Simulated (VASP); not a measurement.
# CrPdO2 (R-3m) in VASP: single point with PBE+U

Aim: the single point of CrPdO2 with PBE+U.

Program: VASP 6.6.1. These are calculated values, not measurements. Logs are shortened: lines on timing, memory, paths and dates and some standing lists are left out, and cuts for length are marked.

## (1) Starting point

Symmetry: R-3m, No. 166, trigonal system. Conventional cell: a = 2.944 Å, b = 2.944 Å, c = 18.058 Å, α = 90.00°, β = 90.00°, γ = 120.00°. Cr (site symmetry -3m) is surrounded by 6 O at 1.97 Å. Around Pd (site symmetry -3m) lie 2 O at 2.01 Å. O (site symmetry 3m) has 3 Cr at 1.97 Å and 1 Pd at 2.01 Å as nearest neighbours.

The cell is a database's computed one.

## (2) Single point, PBE+U, collinear spin, typed start

INCAR reads:

```
SYSTEM = CrPdO2
PREC = Accurate
ENCUT = 520
EDIFF = 1E-7
ISMEAR = 0
SIGMA = 0.05
LREAL = .False.
LASPH = .True.
NELM = 150
ALGO = Fast
ISIF = 2
LWAVE = .False.
LCHARG = .False.
ISPIN = 2
MAGMOM = 4 2 0 0
LORBIT = 11
LMAXMIX = 4
LDAU = .True.
LDAUTYPE = 2
LDAUL = 2 -1 -1
LDAUU = 3.7 0 0
LDAUJ = 0 0 0
LDAUPRINT = 1
GGA = PE
NBANDS = 29
```

KPOINTS reads:

```
regular mesh
0
Gamma
  8 8 8
  0 0 0
```

POSCAR reads:

```
CrPdO2
1.0
    1.4720562901      0.8498920953      6.0193976397
   -1.4720562901      0.8498920953      6.0193976397
    0.0000000000     -1.6997841907      6.0193976397
Cr Pd O
1 1 2
Direct
    0.5000000000      0.5000000000      0.5000000000
    0.0000000000      0.0000000000      0.0000000000
    0.8886740900      0.8886740900      0.8886740900
    0.1113259100      0.1113259100      0.1113259100
```

Potentials or basis: VASP PAW PBE potentials, release 64 (Cr_pv, Pd, O).

On the command line:

```bash
> cat potpaw_PBE.64/Cr_pv/POTCAR potpaw_PBE.64/Pd/POTCAR potpaw_PBE.64/O/POTCAR > POTCAR
> mpirun -np 1 vasp_std > vasp.out
```

OUTCAR:

```text
SYSTEM = CrPdO2
   PREC = Accurate
   ENCUT = 520
   EDIFF = 1E-7
   ISMEAR = 0
   LREAL = .False.
   LASPH = .True.
   NELM = 150
   ISIF = 2
   ISPIN = 2
   LORBIT = 11
   GGA = PE

 ion  position               nearest neighbor table
   1  0.500  0.500  0.500-   4 1.97   3 1.97   4 1.97   4 1.97   3 1.97   3 1.97
   2  0.000  0.000  0.000-   3 2.01   4 2.01
   3  0.889  0.889  0.889-   1 1.97   1 1.97   1 1.97   2 2.01
   4  0.111  0.111  0.111-   1 1.97   1 1.97   1 1.97   2 2.01

  LATTYP: Found a trigonal (rhomboedric) cell.
 ALAT       =     6.2547913026
 COS(alpha) =     0.8892220859

  Lattice vectors:

 A1 = (   1.4720562901,   0.8498920953,   6.0193976397)
 A2 = (  -1.4720562901,   0.8498920953,   6.0193976397)
 A3 = (   0.0000000000,  -1.6997841907,   6.0193976397)

Analysis of symmetry for initial positions (statically):
=====================================================================
 Subroutine PRICEL returns:
 Original cell was already a primitive cell.

 Routine SETGRP: Setting up the symmetry group for a
 trigonal (rhombohedral) supercell.

 Subroutine GETGRP returns: Found 12 space group operations
 (whereof 12 operations were pure point group operations)
 out of a pool of 12 trial point group operations.

The static configuration has the point symmetry D_3d.

Analysis of symmetry for dynamics (positions and initial velocities):
=====================================================================
 Subroutine PRICEL returns:
 Original cell was already a primitive cell.

 Routine SETGRP: Setting up the symmetry group for a
 trigonal (rhombohedral) supercell.

 Subroutine GETGRP returns: Found 12 space group operations
 (whereof 12 operations were pure point group operations)
 out of a pool of 12 trial point group operations.

The dynamic configuration has the point symmetry D_3d.

Analysis of structural, dynamic, and magnetic symmetry:
=====================================================================
 Subroutine PRICEL returns:
 Original cell was already a primitive cell.

[... 178 lines left out ...]
  o =  0.0542  v =  0.0000  0.0000  0.0000  0.0000  0.0000 -0.7765  0.0000 -0.0000 -0.6302 -0.0000      0.0000  0.0000  0.0000  0.0000  0.0000  0.0000  0.0000  0.0000  0.0000  0.0000
  o =  0.2293  v =  0.0000  0.0000  0.0000  0.0000  0.0000  0.0000 -0.7765 -0.0000 -0.0000  0.6302      0.0000  0.0000  0.0000  0.0000  0.0000  0.0000  0.0000  0.0000  0.0000  0.0000
  o =  0.2293  v =  0.0000  0.0000  0.0000  0.0000  0.0000 -0.6302  0.0000  0.0000  0.7765  0.0000      0.0000  0.0000  0.0000  0.0000  0.0000  0.0000  0.0000  0.0000  0.0000  0.0000
  o =  0.3258  v =  0.0000 -0.8085  0.0000  0.0000  0.5885  0.0000  0.0000  0.0000  0.0000  0.0000      0.0000  0.0000  0.0000  0.0000  0.0000  0.0000  0.0000  0.0000  0.0000  0.0000
  o =  0.3258  v = -0.5885  0.0000  0.0000  0.8085 -0.0000  0.0000  0.0000  0.0000  0.0000  0.0000      0.0000  0.0000  0.0000  0.0000  0.0000  0.0000  0.0000  0.0000  0.0000  0.0000
  o =  0.9464  v =  0.0000  0.5885  0.0000  0.0000  0.8085  0.0000  0.0000  0.0000  0.0000  0.0000      0.0000  0.0000  0.0000  0.0000  0.0000  0.0000  0.0000  0.0000  0.0000  0.0000
  o =  0.9464  v = -0.8085  0.0000 -0.0000 -0.5885  0.0000  0.0000  0.0000  0.0000  0.0000  0.0000      0.0000  0.0000  0.0000  0.0000  0.0000  0.0000  0.0000  0.0000  0.0000  0.0000
  o =  0.9472  v =  0.0000  0.0000 -1.0000  0.0000  0.0000  0.0000  0.0000  0.0000  0.0000  0.0000      0.0000  0.0000  0.0000  0.0000  0.0000  0.0000  0.0000  0.0000  0.0000  0.0000

 number of electron      34.0000000 magnetization       2.8927840

 Free energy of the ion-electron system (eV)
  ---------------------------------------------------
  ext. energy  EPLUGINS =         0.00000000
  ---------------------------------------------------
  free energy    TOTEN  =       -27.91047478 eV

  energy without entropy =      -27.90786462  energy(sigma->0) =      -27.90916970

 E-fermi :   6.9223     XC(G=0): -12.0250

 val. band max:        6.9166509009   @ k =  -0.3750   0.3750   0.2500
 cond. band min:       6.9232420733   @ k =  -0.3750   0.5000   0.2500
 fundamental gap:      0.0065911724
 Fermi energy:         6.9223483684

 spin component 1

 k-point     1 :       0.0000    0.0000    0.0000
  band No.  band energies     occupation
      1     -37.3967      1.00000
      2     -37.3378      1.00000
      3     -37.3378      1.00000
      4     -13.0227      1.00000
      5     -11.3631      1.00000
      6      -1.2470      1.00000
[... 1529 lines left out ...]
     28      22.1042      0.00000
     29      24.1063      0.00000

 [... further k-points ...]
[... 5 lines left out ...]
  --------------------------------------------------------------------------------------
  -------------------------------------------------------------------------------------
  Total        2.8602714      2.8602714      1.9116043      0.0000000     -0.0000000     -0.0000000
  in kB      101.4204030    101.4204030     67.7822671      0.0000000     -0.0000000     -0.0000000
  external PRESSURE =      90.2076911 kB  Pullay stress =       0.0000000 kB

 VOLUME and BASIS-vectors are now :
 -----------------------------------------------------------------------------
  energy-cutoff  :      520.00
  volume of cell :       45.18
      direct lattice vectors                 reciprocal lattice vectors
     1.472056290  0.849892095  6.019397640     0.339660924  0.196103326  0.055376527
    -1.472056290  0.849892095  6.019397640    -0.339660924  0.196103326  0.055376527
     0.000000000 -1.699784191  6.019397640     0.000000000 -0.392206652  0.055376527

 POSITION                                       TOTAL-FORCE (eV/Angst)
 -----------------------------------------------------------------------------------
      0.00000     -0.00000      9.02910         0.000000      0.000000     -0.000000
      0.00000      0.00000      0.00000         0.000000      0.000000     -0.000000
      0.00000     -0.00000     16.04785         0.000000     -0.000000      0.545726
      0.00000     -0.00000      2.01034         0.000000      0.000000     -0.545726
 -----------------------------------------------------------------------------------
    total drift:                                0.000000     -0.000000      0.000000

  FREE ENERGIE OF THE ION-ELECTRON SYSTEM (eV)
  ---------------------------------------------------
  free  energy   TOTEN  =       -27.9104747836 eV

  energy  without entropy=      -27.9078646250  energy(sigma->0) =      -27.90916970

 total charge

# of ion       s       p       d       tot
------------------------------------------
    1        0.316   6.377   4.068  10.761
    2        0.440   0.419   8.447   9.306
    3        1.554   3.516   0.000   5.070
    4        1.554   3.516   0.000   5.070
--------------------------------------------------
tot          3.864  13.827  12.515  30.207

 magnetization (x)

# of ion       s       p       d       tot
------------------------------------------
    1        0.029   0.029   2.876   2.934
    2        0.001  -0.000  -0.046  -0.046
    3       -0.003  -0.032   0.000  -0.034
    4       -0.003  -0.032   0.000  -0.034
--------------------------------------------------
tot          0.024  -0.035   2.830   2.819
```

stdout:

```text
POSCAR found type information on POSCAR CrPdO
 POSCAR found :  3 types and       4 ions
 scaLAPACK will be used
 LDA part: xc-table for (Slater+PW92), standard interpolation
 POSCAR, INCAR and KPOINTS ok, starting setup
 FFT: planning ... GRIDC
 FFT: planning ... GRID_SOFT
 FFT: planning ... GRID
 WAVECAR not read
 entering main loop
```

Wall time 11 min (1 thread of Intel Xeon Platinum 8488C (Sapphire Rapids), shared host); peak memory 0.5 GiB.

Results:

| Item | Value |
| --- | --- |
| Free energy | -27.9105 eV |
| Pressure | 9.0 GPa |
| Largest force | 0.546 eV/Å |
| Band gap on the k mesh | none (metal or under the smearing width) |
| Net moment | 2.89 μB per cell |
| Site moments | Cr +2.93; Pd -0.05; O -0.03 μB |
| Valence electrons inside the program's atomic spheres | Cr 10.76; Pd 9.31; O 5.07 |

Forces on the atoms (eV/Å):
```
Cr   0.000  0.000  0.000
Pd   0.000  0.000  0.000
O    0.000  0.000  0.546
O    0.000  0.000 -0.546
```

Levels at points of the mesh, in eV from the Fermi level:
Spin up:
```
           k point  band 17  band 18  band 19  band 20  band 21  band 22
(0.00, 0.00, 0.00)    -1.77    -1.06    -1.06     3.13     3.67     3.67
(0.50, 0.00, 0.00)    -0.88    -0.16     1.04     3.10     3.45     3.83
(0.50, 0.50, 0.00)    -1.20    -0.16     0.97     3.32     3.68     3.75
(0.50, 0.50, 0.50)    -1.15    -0.39    -0.39     3.45     3.45     4.40
```
Spin down:
```
           k point  band 13  band 14  band 15  band 16  band 17  band 18  band 19  band 20
(0.00, 0.00, 0.00)    -2.04    -2.04    -1.05    -1.05     2.63     3.49     3.49     4.62
(0.50, 0.00, 0.00)    -1.55    -0.89    -0.20     1.02     2.56     3.99     4.47     4.76
(0.50, 0.50, 0.00)    -2.03    -1.12    -0.20     0.67     3.32     3.72     4.51     4.55
(0.50, 0.50, 0.50)    -2.04    -2.04    -0.42    -0.42     3.47     3.47     4.18     4.38
```

Eigenvalues of the final occupation matrices:
```csv
site,spin,trace,eigenvalues
site 1 d,1,3.49,0.33 0.33 0.95 0.95 0.95
site 1 d,2,0.61,0.04 0.05 0.05 0.23 0.23
```

Caveat: a cell with one magnetic atom can't hold antiferromagnetic order, which such compounds often take. The state reached can hang on the start; a lower one may exist.
